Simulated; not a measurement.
Input and command of a plane-wave DFT calculation:

```yaml
crystal:
  lattice:
    - [3.1900701656, 0.0, 0.0]
    - [-1.5950350828, 4.223464079, 0.0]
    - [0.0, 0.0, 27.537070347]
  atoms:
    - { symbol: Si, position: [0.4298983556, 0.8597967113, 0.3086748116] }
    - { symbol: Mo, position: [0.1426273686, 0.2852547373, 0.3446157539] }
    - { symbol: Si, position: [0.8553563816, 0.7107127633, 0.3805566962] }
    - { symbol: Si, position: [0.5725257243, 0.1450514487, 0.4159421018] }
    - { symbol: Mo, position: [0.2844988467, 0.5690762704, 0.4517466484] }
    - { symbol: Si, position: [0.9983956565, 0.9967586951, 0.4884243142] }
    - { symbol: Si, position: [0.7135468455, 0.4269293001, 0.5241557135] }
    - { symbol: Mo, position: [0.4216757594, 0.8438466427, 0.5567756607] }
    - { symbol: Si, position: [0.131913897, 0.2624964958, 0.5894841848] }
    - { symbol: O, position: [0.7767948282, 0.5531715693, 0.6265251622] }
    - { symbol: O, position: [0.670064289, 0.3049081558, 0.6501297066] }
basis:
  ecutwfc: 420
kpoints:
  mp_grid: { grid: [10, 7, 1] }
hamiltonian:
  xc: pbesol
scf:
  occupations: { method: gaussian, width: 0.1 }
output:
  forces: true
  eigenvalues: true
  write_density: true
  write_potential: true
  elf: true
  volumetric_format: npy
relax:
  adjacent_minimum: "off"
  f_tol: 0.03
  max_steps: 70
  constraints: [{ sites: [0, 1, 2, 3] }]
efield:
  axis: 3
  dipole_correction: true
  ramp_width: 0.04
```

```bash
dft run input.yaml --threads 4 --pin off --max-ram 10240MiB --backend cpu --events-out ev --progress --plain --runs-dir out
```

Processor: Intel(R) Xeon(R) Platinum 8259CL CPU @ 2.50GHz (Skylake/Cascade Lake), 4 threads, on a host shared with other jobs.

Task: How long does it run, and how much memory does it take?

Result: About 9.8 min on 4 threads of Intel(R) Xeon(R) Platinum 8259CL CPU @ 2.50GHz (Skylake/Cascade Lake), with other jobs on the host, peak memory 1.1 GiB. It solves 50 bands at 36 k points (the mesh reduced by symmetry) with about 7291 plane waves, in 147 SCF iterations over 23 ionic steps.
